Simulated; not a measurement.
Input and command of a plane-wave DFT calculation:

```yaml
crystal:
  lattice:
    - [1.4515897012, 0.8380757047, 6.0008730578]
    - [-1.4515897012, 0.8380757047, 6.0008730578]
    - [0.0, -1.6761514095, 6.0008730578]
  atoms:
    - { symbol: Cr, position: [0.5, 0.5, 0.5], spin: 3.0 }
    - { symbol: Ag, position: [0.0, 0.0, 0.0] }
    - { symbol: O, position: [0.1119, 0.1119, 0.1119] }
    - { symbol: O, position: [0.8881, 0.8881, 0.8881] }
basis:
  ecutwfc: 420
kpoints:
  mp_grid: { grid: [12, 12, 12] }
hamiltonian:
  xc: pbe
  hubbard: { sites: [{ species: Cr, l: d, u_eff: 3.7 }] }
scf:
  occupations: { method: gaussian, width: 0.02 }
output:
  forces: true
  stress: true
  eigenvalues: true
  populations: true
  write_density: true
  write_potential: true
  elf: true
  volumetric_format: npy
magnetization:
  spin_polarized: true
```

```bash
dft run input.yaml --threads 1 --pin off --max-ram 2560MiB --backend cpu --events-out ev --progress --plain --runs-dir out
```

Processor: Arm Neoverse V2, 1 thread, on a host shared with other jobs.

How long does it run, and how much memory does it take?

About 67 s on 1 thread of Arm Neoverse V2, on a shared host, peak memory 0.75 GiB. It solves 29 bands at 189 k points (the mesh reduced by the symmetry that the task leaves, which can be less than the crystal's) with about 867 plane waves, in 19 SCF iterations.
